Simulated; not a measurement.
The system is CrB2.

```xyz
3
Lattice="2.9700 0.0000 0.0000 -1.4850 2.5721 0.0000 0.0000 0.0000 3.0700" Properties=species:S:1:pos:R:3 pbc="T T T"
Cr    0.0000    0.0000    0.0000
B     1.4850    0.8574    1.5350
B     0.0000    1.7147    1.5350
```

| Property | Result |
| --- | --- |
| Program | unnamed code |
| Task | relaxation of cell and atoms |
| Functional | PBEsol |
| Dispersion | D3(BJ) |
| Potentials or basis | built-in PAW |
| Cutoff | 420 eV (not typed: the program's choice for these potentials) |
| k mesh | 10 × 10 × 9 |
| Occupations | fermi-dirac, width 0.05 eV |
| Spin | collinear spin, ferromagnetic start |
| Starting moments | [3.0, 0.0, 0.0] μB |

At the start: volume 7.82 Å³/atom.

Task: Where does the relaxation end?

Result: It ends after 10 steps and the volume is 7.19 Å³/atom (-8.0 %); space group P6/mmm (No. 191, to 0.05 Å); moment 0.44 μB per cell.

Step by step:
```
step  energy change (eV)  largest force (eV/Å)  volume (Å³)
   1              0.0000                0.0000        23.45
   2             -0.0835                0.0000        22.51
   3             -0.1159                0.0000        21.58
   4             -0.1185                0.0000        21.56
   5             -0.1208                0.0000        21.57
   6             -0.1209                0.0000        21.58
   7             -0.1209                0.0000        21.57
   8             -0.1191                0.0000        21.57
   9             -0.1192                0.0000        21.56
  10             -0.1191                0.0000        21.56
```

Final structure:
```xyz
3
Lattice="2.9509 0.0000 0.0000 -1.4755 2.5556 0.0000 0.0000 0.0000 2.8595" Properties=species:S:1:pos:R:3 pbc="T T T"
Cr    0.0000    0.0000    0.0000
B     1.4755    0.8519    1.4298
B     0.0000    1.7037    1.4298
```

Caveat: the plane-wave basis is chosen anew once the cell has moved, so the energies of steps on either side of that aren't comparable; a cell with one magnetic atom can't hold antiferromagnetic order, which such compounds often take; pairwise dispersion overbinds metals, which lowers pressure and volume; the PAW data sets come from PBE, with cores solved anew for the run's functional, which leaves a small shift of forces and pressure.

Time and hardware: the PBEsol+D3(BJ) cell relaxation behind this (3 atoms in its input) took 6.6 s of wall time on 2 threads of AMD EPYC 9R45 (Zen 5), with a peak memory of 0.46 GiB. Command: `dft run input.yaml --threads 2 --pin off --max-ram 5632MiB --backend cpu --events-out ev --progress --plain --runs-dir out`. The host was shared, and the program was a development build.
